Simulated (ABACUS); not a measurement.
Crystal: RbCl.

```
Rb Cl
1.0
     3.93597    0.00000    0.00000
     0.00000    3.93597    0.00000
     0.00000    0.00000    3.93597
Rb Cl
1 1
Direct
  0.00000 0.00000 0.00000
  0.50000 0.50000 0.50000
```

Measurements of this composition are mostly on another form, of space group No. 225.

- Program: ABACUS 3.10.1
- Task: single point
- Functional: PBE
- Potentials or basis: PseudoDojo NC SR 0.4.1 PBE standard
- Cutoff: 1361 eV
- Density cutoff: 5442 eV
- Basis: DZP LCAO (the cutoffs set its grid)
- k mesh: 7 × 7 × 7
- Occupations: fermi-dirac, width 0.05 eV
- Spin: no spin polarisation

On this cell: pressure 1.0 GPa; largest force zero by symmetry; band gap on the k mesh 5.00 eV, indirect (least direct gap 5.07 eV).

The same run follows on a disturbed copy (atoms moved at random, drawn with an rms of 0.05 Å):

```
Rb Cl
1.0
     3.93597    0.00000    0.00000
     0.00000    3.93597    0.00000
     0.00000    0.00000    3.93597
Rb Cl
1 1
Cartesian
  0.0272 0.0395 -0.0233
  1.9982 2.0258 2.0123
```

**Question.** What changes?

**Answer.** The energy moves by +1.2 meV/atom; pressure 1.1 GPa; largest force 0.071 eV/Å; band gap on the k mesh 5.00 eV, indirect (least direct gap 5.07 eV).

Forces on the atoms (eV/Å):
```
Rb   0.003  0.019  0.069
Cl  -0.003 -0.019 -0.069
```

Caveats: the atomic orbitals were generated for these runs and aren't a published set; an odd mesh through Γ misses points on the zone boundary, where band edges often lie; the basis of atomic orbitals isn't converged, which shifts pressures, moduli and gaps.

Of two timed runs behind this (PBE single point; inputs of 2 atoms), the shorter took 2.5 s of wall time and the longer 3.3 s, on 4 MPI ranks of Intel Xeon Platinum 8581C (Emerald Rapids). Launch command: `OMP_NUM_THREADS=1 mpirun -np 4 abacus > log`. The hosts were shared with other jobs, which can slow a run.
